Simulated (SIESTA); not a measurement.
CuNiAu:

```xyz
3
Lattice="2.7458 0.0000 0.0000 -1.3729 2.3780 0.0000 0.0000 0.0000 6.3410" Properties=species:S:1:pos:R:3 pbc="T T T"
Au    0.0000    1.5853    6.3274
Cu    0.0000    0.0000    2.2252
Ni    1.3729    0.7927    4.1294
```

The cell comes from a database or a generator and needn't be the stable form of this composition.

| Item | Value |
| --- | --- |
| Program | SIESTA 5.4.2 |
| Task | single point |
| Functional | PBE |
| Potentials or basis | PseudoDojo 0.4 standard (PBE files) |
| Basis | DZP (energy shift 0.003 Ry; two zetas on semicore shells) |
| Grid cutoff | 800 Ry |
| Energy shift | 0.003 Ry |
| k mesh | 11 × 11 × 4 |
| Occupations | fermi-dirac, width 0.05 eV |
| Spin | collinear spin, ferromagnetic start |
| Starting moments | [0.0, 0.6, 1.0] μB |

On this cell: pressure 1.2 GPa; largest force 0.048 eV/Å; net moment 0.01 μB per cell; band gap on the k mesh none (metal or under the smearing width).

The same run follows on a disturbed copy (atoms moved at random, drawn with an rms of 0.05 Å):

```xyz
3
Lattice="2.7458 0.0000 0.0000 -1.3729 2.3780 0.0000 0.0000 0.0000 6.3410" Properties=species:S:1:pos:R:3 pbc="T T T"
Au    0.0211    1.6143    6.2912
Cu   -0.0041    0.0138    2.2484
Ni    1.3965    0.7469    4.1521
```

Q: What changes?

A: The energy (extrapolated to zero smearing) moves by +8.4 meV/atom; pressure 1.7 GPa; largest force 0.594 eV/Å; net moment 0.00 μB per cell; band gap on the k mesh none (metal or under the smearing width).

Forces in eV/Å, atoms in the order of the input:
```
Au  -0.012 -0.100  0.585
Cu   0.061 -0.072 -0.285
Ni  -0.047  0.171 -0.299
```

Stress tensor (GPa, compression positive):
```
 1.50 -0.10 -0.18
-0.10  1.39 -0.15
-0.18 -0.15  2.29
```

Caveats: short orbitals over semicore shells can move pressures by several GPa; the basis of atomic orbitals isn't converged, which shifts pressures, moduli and gaps.

Of two timed runs behind this (PBE single point; inputs of 3 atoms), the shorter took 3.9 min of wall time and the longer 5.1 min, on one thread of Arm Neoverse V2. Launch command of the longer: `siesta CuNiAu.fdf > CuNiAu.out 2>&1`. The hosts were shared with other jobs, which can slow a run.
